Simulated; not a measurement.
## Te2Mo: the effect of functional

The system is Te2Mo, a slab with vacuum.

```
Te Mo
1.0
     3.58381    0.00000    0.00000
    -1.79191    3.10367    0.00000
     0.00000    0.00000   17.64011
Te Mo
2 1
Direct
  0.33333 0.66667 0.10214
  0.33333 0.66667 0.89786
  0.00000 0.00000 0.00000
```

The cell isn't the ideal one: volume scaled by 1.02.

Alike in all runs:

```yaml
Program: an electronic-structure code
Task: single point
Potentials_or_basis: all-electron LAPW, scalar-relativistic
Cutoff: 236 eV (chosen from the basis error)
Basis_error_allowed: 0.002 eV/atom
k_mesh: 9 × 9 × 2
Occupations: fermi-dirac, width 0.05 eV
Spin: no spin polarisation
```

| functional | gap on the mesh (eV) | largest force (eV/Å) |
| --- | --- | --- |
| LDA | ? | ? |
| PBEsol | 1.02 | 0.44 |
| r2SCAN | 1.09 | 0.29 |

Task: What does the run with functional LDA give?

Result: gap on the mesh 1.01 eV; largest force 0.68 eV/Å.

Caveats: spin-orbit coupling is left out, which moves the levels of the heavy elements.

A k mesh can miss the band edges.

Wall times with 3 atoms in the input: LDA single point, 31 s on 2 threads of Arm Neoverse V2; r2SCAN single point, 42 s on 2 threads of Arm Neoverse V2; PBEsol single point, 50 s on 2 threads of Arm Neoverse V1. Each time covers all that its run computed. The hosts were shared, and the program was a development build.
